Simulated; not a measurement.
Take a crystal in which Te has been replaced by Se on all its sites, with the cell rescaled by a rough guess (in some cases also distorted within its space group) and nothing relaxed:

```xyz
2
Lattice="0.0000 2.8613 2.8613 2.8613 0.0000 2.8613 2.8613 2.8613 0.0000" Properties=species:S:1:pos:R:3 pbc="T T T"
Y     0.0000    0.0000    0.0000
Se    2.8613    2.8613    2.8613
```

Computed with an electronic-structure code, DFT PBE, scalar-relativistic, plane waves, PAW.

Cutoff 420 eV; k points 12×12×12 on the computed 2-atom cell (Γ-centred); Gaussian smearing, width 0.10 eV; no spin polarisation.

Problem. What pressure does the cell carry?

Solution. The pressure is 2.0 GPa (positive in compression), so the cell would expand.

Problem. Is it a metal on this mesh?

Solution. Yes, a band crosses the Fermi level.

Problem. What is its energy against the elements in their standard states?

Solution. -1.778 eV/atom at this unrelaxed geometry, with the elements in the same functional.

Spin polarisation was left out, and a magnetic state may lie lower.

Time and hardware: 3 timed runs behind this (inputs of 2 to 3 atoms) needed 3.3 to 9.8 s of wall time each, on one thread (processor not recorded). For example: PBE single point, 3.3 s. The program was a development build.
